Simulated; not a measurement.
**CrAgS2: input and output of an SCF run**

We look at CrAgS2: an experimental structure (space group R3m, primitive cell doubled), with 8 atoms per cell. Sizeable forces remain on the atoms, so the positions aren't those of the computed minimum. Source: COD entry 9012115, which need not be the ambient phase.

Level of theory: DFT, PBEsol, PAW, plane waves, scalar-relativistic.

The input:

```yaml
crystal:
  lattice:
    - [-1.74869843, 1.00961151, -13.654]
    - [1.74869843, -1.00961151, -6.827]
    - [-1.74869843, -3.02883453, 0.0]
  atoms:
    - { symbol: Ag, position: [0.844, 0.844, 0.0] }
    - { symbol: Ag, position: [0.344, 0.844, 0.5] }
    - { symbol: Cr, position: [0.0, 0.0, 0.0] }
    - { symbol: Cr, position: [0.5, 0.0, 0.5] }
    - { symbol: S, position: [0.7287, 0.7287, 0.0] }
    - { symbol: S, position: [0.2287, 0.7287, 0.5] }
    - { symbol: S, position: [0.7659, 0.2659, 0.5] }
    - { symbol: S, position: [0.2659, 0.2659, 0.0] }
hamiltonian:
  xc: pbesol
  pseudopotentials: { kind: paw }
basis:
  ecutwfc: 420
kpoints:
  mp_grid: { grid: [3, 6, 5] }
scf:
  occupations: { method: fermi_dirac, width: 0.03 }
  lower_state_search: "off"
output:
  forces: true
  stress: true
magnetization:
  spin_polarized: true
```

Program output, abridged:

```
basis.fft_grid_basis auto: the FFT boxes are laid along the combinations [[1, -2, 0], [0, 1, 0], [0, 0, 1]] of the cell's own vectors, 6.058, 7.119 and 3.497 Å long. The dense box has 45×48×24 points. Along the cell's own vectors, as sized, it would have 96×48×24, 2.13 times as many. [...]
band count auto-derived: 58 (N_el = 90.0; filled up to band 45; 54 by the electrons, moments and atoms)
Pseudopotentials: kind: paw
Pseudopotential: Ag, paw, valence charge 19, recommended cutoff 420 eV (normal), Ag.paw
Pseudopotential: Cr, paw, valence charge 14, recommended cutoff 420 eV (normal), Cr.paw
Pseudopotential: S, paw, valence charge 6, recommended cutoff 420 eV (normal), S.paw
Functional definition: PBEsol
Crystal: 8 atoms, lattice volume = 144.637 Å³
Basis set: ecut = 420 eV, 2827 PW (Γ), FFT grids on a1−2a2, a2, a3, exchange–correlation on 90×96×48 points (8 copies of the dense FFT grid, shifted against one another)
Bands: 58, of which v1, the nominal top of the filled ones, is band 45 counted from 1 (44 counted from 0)
Symmetry: 4 space group operations
Space group: R3m (ITA 160), of the structure as read, at distance tolerance 5.2e-5 Å
k-points: 30 of 90 (time reversal used)
Non-local potential: Ag, projectors of the file, l = 0: 3, l = 1: 2, l = 2: 2, l = 3: 1
Non-local potential: Cr, projectors of the file, l = 0: 3, l = 1: 2, l = 2: 3, l = 3: 1
Non-local potential: S, projectors of the file, l = 0: 2, l = 1: 2, l = 2: 2
PAW frozen core: Ag, regenerated for the run's functional, and the local potential with it (the file was generated under x = pbe(κ = 0.804, μ = 0.2195149727645171), c = pbe(β = 0.06672455060314922))
PAW frozen core: Cr, regenerated for the run's functional, and the local potential with it (the file was generated under x = pbe(κ = 0.804, μ = 0.2195149727645171), c = pbe(β = 0.06672455060314922))
PAW frozen core: S, regenerated for the run's functional, and the local potential with it (the file was generated under x = pbe(κ = 0.804, μ = 0.2195149727645171), c = pbe(β = 0.06672455060314922))
Initial density: superposition of atomic densities (chi_scale 0.1, normalization cell, long waves kept (reshape's long-wave potential 0.02 eV rms))
Initial wavefunctions: pseudopotential atomic-orbital guess
Functional: x = pbesol(κ = 0.804, μ = 0.12345679012345678), c = pbesol(β = 0.046)
SCF iter   1: F=—  HF=-25285.251969 eV  |F-HF|=—  |Δ(HF+E_count)|=         —  Δρ=3.38e-2 (↑3.38e-2 ↓3.38e-2)  dr2=6.56e0  dr2_m=0.00e0  M=0.000 μB ∫|m|=0.000 μB  β_m=0.30  ethr=3.10e-3  ⟨swp⟩=5.9  Hψ=6032  notcnv=0  defer=3
preconditioner: auto → Kerker (q_TF=auto, 2.521 Å⁻¹)  [metal: Δε(μ)=0.040 eV  Ē_g=7.763 eV  σ=0.030 eV  W_gap=0.32  n_scr=38 (ndim 8)  ℏωp=23.5 eV  f_vac=0.000  D(μ)=11.75/eV (n_scr^D=140)]
spin=Collinear: Kerker preconditioning applied to the charge; magnetization (m = ρ↑ − ρ↓) channel mixes plain (no charge-response kernel on spin).
SCF iter   2: F=—  HF=-25284.543247 eV  |F-HF|=—  |Δ(HF+E_count)|=   7.09e-1  Δρ=1.58e-2 (↑1.58e-2 ↓1.58e-2)  dr2=3.66e0  dr2_m=0.00e0  M=0.000 μB ∫|m|=0.000 μB  β_m=0.30  ethr=3.10e-3  ⟨swp⟩=2.5  Hψ=3065  notcnv=0  defer=132
SCF iter   3: F=—  HF=-25284.330807 eV  |F-HF|=—  |Δ(HF+E_count)|=   2.12e-1  Δρ=1.16e-2 (↑1.16e-2 ↓1.16e-2)  dr2=1.33e0  dr2_m=0.00e0  M=0.000 μB ∫|m|=0.000 μB  β_m=0.54  ethr=3.10e-3  ⟨swp⟩=2.0  Hψ=1880  notcnv=0  defer=132
SCF iter   4: F=—  HF=-25280.105676 eV  |F-HF|=—  |Δ(HF+E_count)|=    4.23e0  Δρ=1.21e-1 (↑1.21e-1 ↓8.98e-2)  dr2=3.81e0  dr2_m=1.45e1  M=7.883 μB ∫|m|=7.883 μB  ethr=1.48e-3  ⟨swp⟩=2.1  Hψ=2321  notcnv=0  defer=129
Mixer restart at iter 4: flushing history
SCF iter   5: F=—  HF=-25286.010107 eV  |F-HF|=—  |Δ(HF+E_count)|=         —  Δρ=2.04e-2 (↑2.04e-2 ↓1.33e-2)  dr2=7.98e-1  dr2_m=2.88e-1  M=6.000 μB ∫|m|=6.201 μB  β_m=0.54  ethr=1.48e-3  ⟨swp⟩=5.0  Hψ=7261  notcnv=0  defer=215
SCF iter   6: F=—  HF=-25286.096061 eV  |F-HF|=—  |Δ(HF+E_count)|=   8.60e-2  Δρ=1.16e-2 (↑6.95e-3 ↓1.16e-2)  dr2=2.87e-1  dr2_m=6.19e-2  M=6.000 μB ∫|m|=6.275 μB  β_m=0.56  ethr=8.87e-4  ⟨swp⟩=2.5  Hψ=5334  notcnv=0  defer=338
SCF iter   7: F=—  HF=-25286.105985 eV  |F-HF|=—  |Δ(HF+E_count)|=   9.92e-3  Δρ=8.97e-3 (↑8.97e-3 ↓3.63e-3)  dr2=2.21e-1  dr2_m=3.73e-2  M=6.000 μB ∫|m|=6.381 μB  β_m=0.56  ethr=3.19e-4  ⟨swp⟩=2.3  Hψ=5719  notcnv=0  defer=338
SCF iter   8: F=—  HF=-25286.098802 eV  |F-HF|=—  |Δ(HF+E_count)|=   7.18e-3  Δρ=2.15e-3 (↑2.15e-3 ↓9.41e-4)  dr2=2.39e-2  dr2_m=2.29e-3  M=6.000 μB ∫|m|=6.487 μB  β_m=0.78  ethr=2.46e-4  ⟨swp⟩=2.0  Hψ=4144  notcnv=0  defer=341
SCF iter   9: F=—  HF=-25286.096848 eV  |F-HF|=—  |Δ(HF+E_count)|=   1.95e-3  Δρ=5.00e-4 (↑5.00e-4 ↓3.71e-4)  dr2=3.37e-3  dr2_m=3.17e-5  M=6.000 μB ∫|m|=6.528 μB  β_m=0.77  ethr=2.66e-5  ⟨swp⟩=2.0  Hψ=3948  notcnv=0  defer=341
SCF iter  10: F=—  HF=-25286.096394 eV  |F-HF|=—  |Δ(HF+E_count)|=   4.53e-4  Δρ=2.46e-4 (↑2.46e-4 ↓2.00e-4)  dr2=5.89e-4  dr2_m=2.43e-5  M=6.000 μB ∫|m|=6.535 μB  β_m=0.87  ethr=3.75e-6  ⟨swp⟩=2.1  Hψ=4515  notcnv=0  defer=341
SCF iter  11: F=—  HF=-25286.096354 eV  |F-HF|=—  |Δ(HF+E_count)|=   4.06e-5  Δρ=9.68e-5 (↑5.45e-5 ↓9.68e-5)  dr2=5.06e-5  dr2_m=2.84e-6  M=6.000 μB ∫|m|=6.532 μB  β_m=0.92  ethr=6.54e-7  ⟨swp⟩=2.0  Hψ=4454  notcnv=0  defer=341
SCF iter  12: F=—  HF=-25286.096306 eV  |F-HF|=—  |Δ(HF+E_count)|=   4.79e-5  Δρ=2.92e-5 (↑2.92e-5 ↓2.27e-5)  dr2=5.23e-6  dr2_m=7.25e-8  M=6.000 μB ∫|m|=6.530 μB  β_m=0.96  ethr=5.62e-8  ⟨swp⟩=2.0  Hψ=4799  notcnv=0  defer=339
SCF iter  13: F=—  HF=-25286.096306 eV  |F-HF|=—  |Δ(HF+E_count)|=   2.15e-7  Δρ=1.02e-5 (↑1.02e-5 ↓6.25e-6)  dr2=7.04e-7  dr2_m=9.86e-9  M=6.000 μB ∫|m|=6.529 μB  β_m=0.98  ethr=5.81e-9  ⟨swp⟩=2.4  Hψ=4661  notcnv=0  defer=339
SCF iter  14: F=-25286.096306 eV  HF=-25286.096306 eV  |F-HF|=5.22e-8  |Δ(HF+E_count)|=   3.46e-8  Δρ=2.43e-6 (↑1.76e-6 ↓2.43e-6)  dr2=7.92e-8  dr2_m=6.88e-10  M=6.000 μB ∫|m|=6.529 μB  ethr=1.11e-10  ⟨swp⟩=2.5  Hψ=10035  notcnv=0
SCF 1 converged in 14 iterations: F = -25286.096306 eV  dr2 = 7.92e-8
  greatest PAW one-centre occupation: 1.001 electrons in one spin orbital (limit 2), on the Ag atom at site 1 (counted from 0), in its partial waves of l = 0
SCF converged after 14 iterations
Magnetization: 6.0000 μB (48.0000 up, 42.0000 down)
Absolute magnetization: 6.5349 μB (∫|ρ↑−ρ↓|, with the PAW one-centre terms)
Spin contamination: 0.1298 ħ² per cell (⟨S²⟩ above its minimum at these occupations)
Per-site moments (μB) at R_I (Å): [(0.0072, 0.9741), (0.0072, 0.9741), (2.6600, 0.9840), (2.6600, 0.9840), (-0.0596, 0.9741), (-0.0596, 0.9741), (-0.0207, 1.0091), (-0.0207, 1.0091)]
Free energy (F): -25286.096306 eV
Harris-Foulkes:  -25286.096306 eV  (|F-HF|=5.22e-8)
Internal energy: -25286.096304 eV  (E = F + TS)
E sigma→0 (E₀):  -25286.096305 eV
Entropy (-TS):   -0.000001 eV (-0.000 meV/atom)
Fermi energy:    10.492326 eV
--- Per-component energies (eV) ---
  E_band       = -1164.833636
  E_kinetic    = 2164.168298
  E_local      = -10048.792097  (includes V_loc(G=0)·N_el)
  E_nonlocal   = 448.797557
  E_hartree    = 4383.650126
  E_xc         = -1024.756535
  E_vxc        = -1167.617066  (∫ρ·V_xc dr)
  E_paw        = -12347.096714  (= ΣΔE_a)
  E_vpaw       = -1328.694209  (= ΣTr[D̂ρ^β])
  E_aug_tail   = 0.001327  (compensation charges beyond the density's cutoff)
  E_ewald      = -8863.281539
  E_core_change = 1.213274  (= ΣΔE_core)
  E_smearing   = -0.000001  (= −TS)
  E_closure    = 0.000000  (closes the sum)
  Σ components = -25286.096306   (vs F -25286.096306, Δ=0.00e0)
--- Forces (eV/Å), atoms counted from 1 ---
  atom   1  Ag    -0.00178394     0.00102996    -0.42251185
  atom   2  Ag    -0.00178394     0.00102996    -0.42251185
  atom   3  Cr     0.00087462    -0.00050496     0.08413010
  atom   4  Cr     0.00087462    -0.00050496     0.08413010
  atom   5  S      0.00298369    -0.00172263     0.57627484
  atom   6  S      0.00298369    -0.00172263     0.57627484
  atom   7  S     -0.00207415     0.00119751    -0.23785425
  atom   8  S     -0.00207415     0.00119751    -0.23785425
  max |Σ_I F_I| component: 7.77e-5 eV/Å
--- Stress (GPa, compression-positive) ---
       -3.380343       0.100323      -0.022373
        0.100323      -3.264499       0.012917
       -0.022374       0.012917      -4.498754
  P = ⅓ Tr σ = -3.7145 GPa (-37.145 kbar)
```

Among 11 converged runs of this cell from various starts and settings, this end is the lowest found.

Gaps of semilocal functionals run low against measured ones. No moments are typed, so the program seeds parallel moments of its own.

The run took 28 s on 2 threads of Arm Neoverse V2 (shared host), peak memory 0.63 GiB.
